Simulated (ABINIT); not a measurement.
The system is TaF3.

```
CELL_PARAMETERS angstrom
3.90120 0.00000 0.00000
0.00000 3.90120 0.00000
0.00000 0.00000 3.90120
ATOMIC_POSITIONS crystal
Ta 0.00000 0.00000 0.00000
F 0.00000 0.00000 0.50000
F 0.00000 0.50000 0.00000
F 0.50000 0.00000 0.00000
```

Base run:

* Program: ABINIT 10.8.3 (patched build)
* Functional: PBE
* Potentials or basis: JTH PAW PBE v2.0
* Cutoff: 626 eV
* k mesh: 7 × 7 × 7
* Occupations: fermi-dirac, width 0.05 eV
* Spin: no spin polarisation

Its results: band gap on the k mesh none (metal or under the smearing width); pressure 25.1 GPa.

Task: The run is repeated on the same cell with these changes: functional from PBE to PBEsol; potentials or basis from JTH PAW PBE v2.0 to PseudoDojo NC SR PBEsol v0.4.1 standard; cutoff from 626 eV to 1143 eV. What comes out?

Result: Band gap on the k mesh none (metal or under the smearing width); pressure 19.2 GPa.

Caveats: so large a pressure means that the cell lies far from this level's equilibrium, or that cutoff or potentials fall short (some runs).

Not every run made on this cell is shown here.

Wall times with 4 atoms in the input: PBE single point, 52 s; PBEsol band structure, 3.4 min. They ran on one thread of Arm Neoverse V2. Launch command of the longer: `abinit run.abi > log 2>&1`. Each time covers all that its run computed. The hosts were shared, so the times are rough.
